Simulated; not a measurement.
# PdCl2 (P2_1/c): one cell, many starting occupations (series 2), part 2 of 2

Task: map the metastable states of PdCl2 (P2_1/c) by varying the start. Cell and atoms stay fixed.

DFT PBE+U (U_eff = 4 eV on Pd d), plane waves, PAW. Earlier steps stand in the parts before.

## 5. Random orbitals: fully mixed, one electron fewer

File input.yaml:

```yaml
crystal:
  lattice:
    - [5.64249901, 0.0, 0.0]
    - [0.0, 3.97461678, 0.0]
    - [-1.95339614, 0.0, 6.14746984]
  atoms:
    - { symbol: Cl, position: [0.24811479, 0.24112905, 0.31243622] }
    - { symbol: Cl, position: [0.75188521, 0.74112905, 0.18756378] }
    - { symbol: Cl, position: [0.75188521, 0.75887095, 0.68756378] }
    - { symbol: Cl, position: [0.24811479, 0.25887095, 0.81243622] }
    - { symbol: Pd, position: [0.0, 0.0, 0.5], spin: 3.0 }
    - { symbol: Pd, position: [0.0, 0.5, 0.0], spin: -3.0 }
basis:
  ecutwfc: 420
  ecutrho_ratio: 4
kpoints:
  mp_grid: { grid: [4, 5, 3] }
hamiltonian:
  xc: pbe
  hubbard:
    sites:
      - { site: 4, l: d, u_eff: 4.0, starting_ns: [{ spin: up, occupation_matrix: s4up }, { spin: down, occupation_matrix: s4down }] }
      - { site: 5, l: d, u_eff: 4.0, starting_ns: [{ spin: up, occupation_matrix: s5up }, { spin: down, occupation_matrix: s5down }] }
    occupation_matrices:
      s4up:
        matrix:
          - [0.97, 0.0, 0.0, 0.0, 0.0]
          - [0.0, 0.97, 0.0, 0.0, 0.0]
          - [0.0, 0.0, 0.97, 0.0, 0.0]
          - [0.0, 0.0, 0.0, 0.97, 0.0]
          - [0.0, 0.0, 0.0, 0.0, 0.97]
      s4down:
        matrix:
          - [0.46603, 0.1201, -0.17257, -0.30864, -0.2921]
          - [0.1201, 0.57896, -0.16087, -0.22611, 0.35657]
          - [-0.17257, -0.16087, 0.11162, 0.15048, 0.01847]
          - [-0.30864, -0.22611, 0.15048, 0.2724, 0.08394]
          - [-0.2921, 0.35657, 0.01847, 0.08394, 0.57098]
      s5up:
        matrix:
          - [0.79039, 0.13771, -0.1847, -0.28108, 0.07928]
          - [0.13771, 0.06723, -0.12925, 0.04065, 0.07294]
          - [-0.1847, -0.12925, 0.47371, -0.31933, -0.26904]
          - [-0.28108, 0.04065, -0.31933, 0.48781, 0.20724]
          - [0.07928, 0.07294, -0.26904, 0.20724, 0.18085]
      s5down:
        matrix:
          - [0.97, 0.0, 0.0, 0.0, 0.0]
          - [0.0, 0.97, 0.0, 0.0, 0.0]
          - [0.0, 0.0, 0.97, 0.0, 0.0]
          - [0.0, 0.0, 0.0, 0.97, 0.0]
          - [0.0, 0.0, 0.0, 0.0, 0.97]
    ns_hold: { iters: 5 }
scf:
  occupations: { method: gaussian, width: 0.05 }
  lower_state_search: "off"
  max_iter: 150
output:
  forces: true
  stress: true
  eigenvalues: true
  populations: true
  hubbard: { sites: [{ site: 4, l: d }, { site: 5, l: d }] }
magnetization:
  spin_polarized: true
```

The typed matrices put 0.97 on the chosen orbitals and 0.02 on the others, and are held for 5 cycles.

Command:

```console
$ dft run input.yaml --threads 4 --pin off --max-ram 6144MiB --backend cpu --events-out ev --progress --plain --runs-dir out
```

Output, cut to the lines that bear on the results:

```text
Warning: crystal.symmetry: narrowed to the stabiliser of the occupation matrices — unitary ops 2 → 2, anti-unitary 2 → 0; lowered by the specified shells (site 4, l: d), (site 5, l: d); largest admitted image defect 4.4e-16, smallest excluded 5.1e-1 — at a splitting's scale: the group the [...]
Warning: RAYON_NUM_THREADS=4 ignored (pool sized by the plan → 4); use --threads N
Cl: projections on atomic orbitals take those of the free atom [Ne] 3s2 3p5, of charge +0.00 (hamiltonian.pseudopotentials.projection_atoms); the dataset's partial waves leave at most 2.1e-7 of an orbital's norm unspanned inside its sphere
Pd: projections on atomic orbitals take those of the free atom [Ar 3d10] 4s2 4p6 4d10, of charge +0.00 (hamiltonian.pseudopotentials.projection_atoms); the dataset's partial waves leave at most 1.0e-5 of an orbital's norm unspanned inside its sphere
[...]
Pseudopotentials: kind: paw
Pseudopotential: Cl, paw, valence charge 7, recommended cutoff 420 eV (normal), Cl.paw
Pseudopotential: Pd, paw, valence charge 18, recommended cutoff 420 eV (normal), Pd.paw
Functional definition: PBE
[...]
Crystal: 6 atoms, lattice volume = 137.868 Å³
[...]
WARN: the starting moments were not kept: the SCF closed with an absolute magnetisation of 3.7e-6 μB, where they sum to 6 μB in size (2 sites). That is at most 0.1 of that sum. Measured as dr2_m measures the in/out step, that magnetisation stands 6.1e-12 eV from none, at or under the [...]
  Pd4 d_4D: site group Ci (-1)
  Pd4 d_4D up     Tr n = 4.5046  λ = 0.552 0.981 0.987 0.991 0.993  [xz 0.42 Ag(1.00) | x2-y2 0.37 Ag(1.00) | xy 0.70 Ag(1.00) | yz 0.54 Ag(1.00) | x2-y2 0.44 Ag(1.00)]
  Pd4 d_4D dn     Tr n = 4.5046  λ = 0.552 0.981 0.987 0.991 0.993  [xz 0.42 Ag(1.00) | x2-y2 0.37 Ag(1.00) | xy 0.70 Ag(1.00) | yz 0.54 Ag(1.00) | x2-y2 0.44 Ag(1.00)]
  specified occupation → Pd4 d_4D up: matrix, ‖Δ‖_F = 0.4196, Tr Δ = +0.3454, displaced = 0.2453, d_λ = 0.4196; orbital distance = 0.0000
  specified occupation → Pd4 d_4D dn: matrix, ‖Δ‖_F = 1.5889, Tr Δ = -2.5046, displaced = 1.4714, d_λ = 1.4642; orbital distance = 1.8376
  Pd5 d_4D: site group Ci (-1)
  Pd5 d_4D up     Tr n = 4.5046  λ = 0.552 0.981 0.987 0.991 0.993  [xz 0.42 Ag(1.00) | x2-y2 0.37 Ag(1.00) | xy 0.70 Ag(1.00) | yz 0.54 Ag(1.00) | x2-y2 0.44 Ag(1.00)]
  Pd5 d_4D dn     Tr n = 4.5046  λ = 0.552 0.981 0.987 0.991 0.993  [xz 0.42 Ag(1.00) | x2-y2 0.37 Ag(1.00) | xy 0.70 Ag(1.00) | yz 0.54 Ag(1.00) | x2-y2 0.44 Ag(1.00)]
  specified occupation → Pd5 d_4D up: matrix, ‖Δ‖_F = 1.5695, Tr Δ = -2.5046, displaced = 1.4435, d_λ = 1.4642; orbital distance = 1.5445
  specified occupation → Pd5 d_4D dn: matrix, ‖Δ‖_F = 0.4196, Tr Δ = +0.3454, displaced = 0.2453, d_λ = 0.4196; orbital distance = 0.0000
  Tr n, λ and their labels are of the run-group-symmetrised matrices; stabiliser: 8 of 8 elements of G0×{1,Θ} (closed), max defect 2.6e-6 at τ = 4.6e-5
```

It took 16 s on 4 threads of Arm Neoverse V1, shared host; peak memory 0.67 GiB.

End state: a gap on the mesh of 1.38 eV, pressure 2.2 GPa, no moment over 0.05 μB in any sphere, largest force component 0.15 eV/Å, 2 symmetry operations imposed. The program reports that the typed filling wasn't kept.

The shells' filling, with natural orbitals sorted by occupation:

```
         shell  channel  electrons  over 0.8  0.2 to 0.8  under 0.2
Pd 4d (atom 5)       up       4.50         4           1          0
Pd 4d (atom 5)     down       4.50         4           1          0
```

## 6. Random orbitals: drawn by pairs, second filling

File input.yaml:

```yaml
crystal:
  lattice:
    - [5.64249901, 0.0, 0.0]
    - [0.0, 3.97461678, 0.0]
    - [-1.95339614, 0.0, 6.14746984]
  atoms:
    - { symbol: Cl, position: [0.24811479, 0.24112905, 0.31243622] }
    - { symbol: Cl, position: [0.75188521, 0.74112905, 0.18756378] }
    - { symbol: Cl, position: [0.75188521, 0.75887095, 0.68756378] }
    - { symbol: Cl, position: [0.24811479, 0.25887095, 0.81243622] }
    - { symbol: Pd, position: [0.0, 0.0, 0.5], spin: 0.3 }
    - { symbol: Pd, position: [0.0, 0.5, 0.0], spin: -0.3 }
basis:
  ecutwfc: 420
  ecutrho_ratio: 4
kpoints:
  mp_grid: { grid: [4, 5, 3] }
hamiltonian:
  xc: pbe
  hubbard:
    sites:
      - { site: 4, l: d, u_eff: 4.0, starting_ns: [{ spin: up, occupation_matrix: s4up }, { spin: down, occupation_matrix: s4down }] }
      - { site: 5, l: d, u_eff: 4.0, starting_ns: [{ spin: up, occupation_matrix: s5up }, { spin: down, occupation_matrix: s5down }] }
    occupation_matrices:
      s4up:
        matrix:
          - [0.97, 0.0, 0.0, 0.0, 0.0]
          - [0.0, 0.73413, 0.0, 0.0, -0.41042]
          - [0.0, 0.0, 0.97, 0.0, 0.0]
          - [0.0, 0.0, 0.0, 0.97, 0.0]
          - [0.0, -0.41042, 0.0, 0.0, 0.25587]
      s4down:
        matrix:
          - [0.97, 0.0, 0.0, 0.0, 0.0]
          - [0.0, 0.97, 0.0, 0.0, 0.0]
          - [0.0, 0.0, 0.73413, 0.41042, 0.0]
          - [0.0, 0.0, 0.41042, 0.25587, 0.0]
          - [0.0, 0.0, 0.0, 0.0, 0.97]
      s5up:
        matrix:
          - [0.97, 0.0, 0.0, 0.0, 0.0]
          - [0.0, 0.97, 0.0, 0.0, 0.0]
          - [0.0, 0.0, 0.25587, 0.0, 0.41042]
          - [0.0, 0.0, 0.0, 0.97, 0.0]
          - [0.0, 0.0, 0.41042, 0.0, 0.73413]
      s5down:
        matrix:
          - [0.25587, 0.0, -0.41042, 0.0, 0.0]
          - [0.0, 0.97, 0.0, 0.0, 0.0]
          - [-0.41042, 0.0, 0.73413, 0.0, 0.0]
          - [0.0, 0.0, 0.0, 0.97, 0.0]
          - [0.0, 0.0, 0.0, 0.0, 0.97]
    ns_hold: { iters: 5 }
scf:
  occupations: { method: gaussian, width: 0.05 }
  lower_state_search: "off"
  max_iter: 150
output:
  forces: true
  stress: true
  eigenvalues: true
  populations: true
  hubbard: { sites: [{ site: 4, l: d }, { site: 5, l: d }] }
magnetization:
  spin_polarized: true
```

The typed matrices put 0.97 on the chosen orbitals and 0.02 on the others, and are held for 5 cycles.

Command:

```console
$ dft run input.yaml --threads 4 --pin off --max-ram 6144MiB --backend cpu --events-out ev --progress --plain --runs-dir out
```

Output, cut to the lines that bear on the results:

```text
Warning: crystal.symmetry: narrowed to the stabiliser of the occupation matrices — unitary ops 2 → 2, anti-unitary 2 → 0; lowered by the specified shells (site 4, l: d), (site 5, l: d); largest admitted image defect 4.4e-16, smallest excluded 7.1e-1 — at a splitting's scale: the group the [...]
Warning: RAYON_NUM_THREADS=4 ignored (pool sized by the plan → 4); use --threads N
Cl: projections on atomic orbitals take those of the free atom [Ne] 3s2 3p5, of charge +0.00 (hamiltonian.pseudopotentials.projection_atoms); the dataset's partial waves leave at most 2.1e-7 of an orbital's norm unspanned inside its sphere
Pd: projections on atomic orbitals take those of the free atom [Ar 3d10] 4s2 4p6 4d10, of charge +0.00 (hamiltonian.pseudopotentials.projection_atoms); the dataset's partial waves leave at most 1.0e-5 of an orbital's norm unspanned inside its sphere
[...]
[... 4 set-up lines as earlier in the session ...]
[...]
Crystal: 6 atoms, lattice volume = 137.868 Å³
Basis set: ecut = 420 eV, 2699 PW (Γ), exchange–correlation on 80×54×90 points (8 copies of the dense FFT grid, shifted against one another)
[...]
WARN: the starting moments were not kept: the SCF closed with an absolute magnetisation of 1.3e-5 μB, where they sum to 0.6 μB in size (2 sites). That is at most 0.1 of that sum. Measured as dr2_m measures the in/out step, that magnetisation stands 6.2e-11 eV from none, at or under the [...]
WARN: hamiltonian.hubbard: on 4 of 4 specified blocks the occupation matrix of this SCF's result fails the test of the specified filling. At site 4 ↑ (sites count from 0 in the list of atoms of the cell that this SCF solves) the least filled combination of the orbitals specified full has [...]
     5     Pd     17.0032     0.0000
  spilling = 0.007140 (of n_electrons = 64.000000)
--- Occupation matrices: 2 shells (run DFT+U table (all-electron-ortho-atomic); ε = 5.79e-4) ---
  Pd4 d_4D: site group Ci (-1)
  Pd4 d_4D up     Tr n = 4.5046  λ = 0.552 0.981 0.987 0.991 0.993  [xz 0.42 Ag(1.00) | x2-y2 0.37 Ag(1.00) | xy 0.70 Ag(1.00) | yz 0.54 Ag(1.00) | x2-y2 0.44 Ag(1.00)]
  Pd4 d_4D dn     Tr n = 4.5046  λ = 0.552 0.981 0.987 0.991 0.993  [xz 0.42 Ag(1.00) | x2-y2 0.37 Ag(1.00) | xy 0.70 Ag(1.00) | yz 0.54 Ag(1.00) | x2-y2 0.44 Ag(1.00)]
  specified occupation → Pd4 d_4D up: matrix, ‖Δ‖_F = 0.9632, Tr Δ = -0.6046, displaced = 0.6500, d_λ = 0.5333; orbital distance = 1.2463
  specified occupation → Pd4 d_4D dn: matrix, ‖Δ‖_F = 1.0519, Tr Δ = -0.6046, displaced = 0.7180, d_λ = 0.5333; orbital distance = 1.4088
  Pd5 d_4D: site group Ci (-1)
  Pd5 d_4D up     Tr n = 4.5046  λ = 0.552 0.981 0.987 0.991 0.993  [xz 0.42 Ag(1.00) | x2-y2 0.37 Ag(1.00) | xy 0.70 Ag(1.00) | yz 0.54 Ag(1.00) | x2-y2 0.44 Ag(1.00)]
  Pd5 d_4D dn     Tr n = 4.5046  λ = 0.552 0.981 0.987 0.991 0.993  [xz 0.42 Ag(1.00) | x2-y2 0.37 Ag(1.00) | xy 0.70 Ag(1.00) | yz 0.54 Ag(1.00) | x2-y2 0.44 Ag(1.00)]
  specified occupation → Pd5 d_4D up: matrix, ‖Δ‖_F = 0.9804, Tr Δ = -0.6046, displaced = 0.6623, d_λ = 0.5333; orbital distance = 1.2764
  specified occupation → Pd5 d_4D dn: matrix, ‖Δ‖_F = 0.8921, Tr Δ = -0.6046, displaced = 0.5954, d_λ = 0.5333; orbital distance = 1.1127
  Tr n, λ and their labels are of the run-group-symmetrised matrices; stabiliser: 8 of 8 elements of G0×{1,Θ} (closed), max defect 7.6e-6 at τ = 1.2e-4
```

It took 15 s on 4 threads of Arm Neoverse V1, shared host; peak memory 0.66 GiB.

It ends with a gap on the mesh of 1.38 eV, pressure 2.2 GPa, no moment over 0.05 μB in any sphere, largest force component 0.15 eV/Å, 2 symmetry operations imposed. The program reports that the typed filling wasn't kept.

The shells' filling, with natural orbitals sorted by occupation:

```
         shell  channel  electrons  over 0.8  0.2 to 0.8  under 0.2
Pd 4d (atom 5)       up       4.50         4           1          0
Pd 4d (atom 5)     down       4.50         4           1          0
```

## 7. All runs side by side

This closing draws on all 2 parts.

Energies count from the lowest free state and have the smearing extrapolated to zero.

| start | energy (meV/atom) | gap (eV) | pressure (GPa) | largest moment (μB) | SCF cycles | time |
| --- | --- | --- | --- | --- | --- | --- |
| random orbitals: fully mixed, one electron fewer | 0.0 | 1.38 | 2.2 | 0.00 | 24 | 16 s |
| random orbitals: drawn by pairs, first filling (earlier series) | 0.0 | 1.38 | 2.2 | 0.00 | 21 | 15 s |
| random orbitals: single harmonics, second filling | 0.0 | 1.38 | 2.2 | 0.00 | 27 | 21 s |
| random orbitals: drawn by pairs, second filling | 0.0 | 1.38 | 2.2 | 0.00 | 21 | 15 s |
| random orbitals: fully mixed, first filling | 0.0 | 1.38 | 2.2 | 0.00 | 30 | 20 s |
| random orbitals: single harmonics, first filling | 0.0 | 1.38 | 2.2 | 0.00 | 37 | 28 s |

The 6 free runs end within about 1 meV/atom of each other. The lowest state found need not be the ground state, and the geometry wasn't relaxed for any of them.
